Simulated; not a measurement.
# CSO: do energies and stresses tell the same story?

Theory: DFT r2SCAN, scalar-relativistic, plane waves, PAW.

Plane waves to 500 eV, a k mesh through Γ of 6×6×6 on the computed 3-atom cell and Gaussian smearing (0.02 eV); no spin polarisation.

Relaxed cell: R3m, a = 6.287 Å, b = 6.287 Å, c = 5.943 Å, α = 90.00°, β = 90.00°, γ = 120.00°, 3 atoms in the primitive cell. Whether it is the stable form of this composition wasn't checked.

Energies at zero smearing and pressures from the stress tensor, at volumes with shape and atoms relaxed:
| V (Å³/atom) | E − E(first) (meV/atom) | P (GPa) |
| --- | --- | --- |
| 21.266 | 0.00 | 0.296 |
| 21.945 | -0.89 | 0.121 |
| 22.623 | -1.12 | -0.010 |
| 23.302 | -0.85 | -0.112 |
| 23.981 | -0.19 | -0.185 |

Problem. Check P = −dE/dV between neighbouring volumes, and get the bulk modulus from the pressures alone.

Solution. With 1 eV/Å³ = 160.2 GPa:
```json
{"middle V (Å³/atom)": "21.605", "−ΔE/ΔV (GPa)": "0.210", "mean P (GPa)": "0.208"}
{"middle V (Å³/atom)": "22.284", "−ΔE/ΔV (GPa)": "0.055", "mean P (GPa)": "0.055"}
{"middle V (Å³/atom)": "22.963", "−ΔE/ΔV (GPa)": "-0.064", "mean P (GPa)": "-0.061"}
{"middle V (Å³/atom)": "23.642", "−ΔE/ΔV (GPa)": "-0.155", "mean P (GPa)": "-0.149"}
```

The two differ by 0.006 GPa at most. The mean of two end pressures misses the average over a step by about ΔV² P″/12, up to 0.005 GPa here; with that taken off 0.006 GPa remains. Around V = 22.623 Å³/atom, the two neighbours give B = −V ΔP/ΔV = 22.623 × 0.233 / 1.357 = 3.9 GPa, against B0 = 4.0 GPa from the Birch–Murnaghan fit of the energies.

The cell holds molecules, and where no dispersion correction was added their binding is poorly described.

Cost: 6 runs of about 10 core-minutes in all, on Arm Neoverse V1 (shared hosts).